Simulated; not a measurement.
# ZnO under pressure: fit and missing row

ZnO, F-43m, a = 4.549 Å. This isn't the usual stable structure of the compound. The program: PBEsol, PAW, 420 eV, Γ-centred 14×14×14 mesh on 2 atoms, Gaussian smearing 0.02 eV; no spin polarisation. Cell and atoms are relaxed at each pressure, and no other structure is tried; the real crystal is known to change phase within this range, so the rows at high pressure are metastable.

| V (Å³/atom) | P (GPa) |
| --- | --- |
| 9.240 | 60.00 |
| ? | 30.03 |
| 10.800 | 15.02 |
| 11.196 | 8.01 |
| 11.528 | 3.07 |
| 11.767 | -0.04 |
| 12.026 | -3.04 |

Take V0 = 11.767 Å³/atom, count pressures from its P0 = -0.04 GPa, fit the third-order Birch–Murnaghan form to the other rows, and predict the missing volume.

With the Eulerian strain f = ½[(V0/V)^(2/3) − 1] and y = (P − P0)/[3f(1 + 2f)^(5/2)], the form is the line y = B0 + 1.5 B0 (B0′ − 4) f. Rows (f, y): 0.08744, 153.0; 0.02942, 147.9; 0.01686, 146.5; 0.00689, 145.4; -0.00720, 144.0. Means f = 0.02668, y = 147.36; Σ(Δf)² = 0.005335, ΣΔfΔy = 0.5052; the slope is their ratio. y = 144.8 + 94.70 f GPa, so B0 = 144.8 GPa and B0′ = 4 + 2 × (94.70)/(3 × 144.8) = 4.44. P = 30.03 GPa is met at f = 0.05222 (y = 149.75), so V = V0 (1 + 2f)^(−3/2) = 10.138 Å³/atom. The run gave 10.139 Å³/atom, so the fit is 0.001 Å³/atom too low, within twice the rms miss on the fitted rows (0.0010 Å³/atom).

Cost: 14 of the runs behind this (inputs of 2 atoms) took 6.2 to 34 s of wall time each (median 16 s), on one thread (processor not recorded). For example: PBEsol cell relaxation, 26 s. Launch command: `dft run input.yaml --threads 1 --pin off --max-ram 1331MiB --backend cpu --events-out ev --progress --plain --runs-dir out`. The program was a development build.
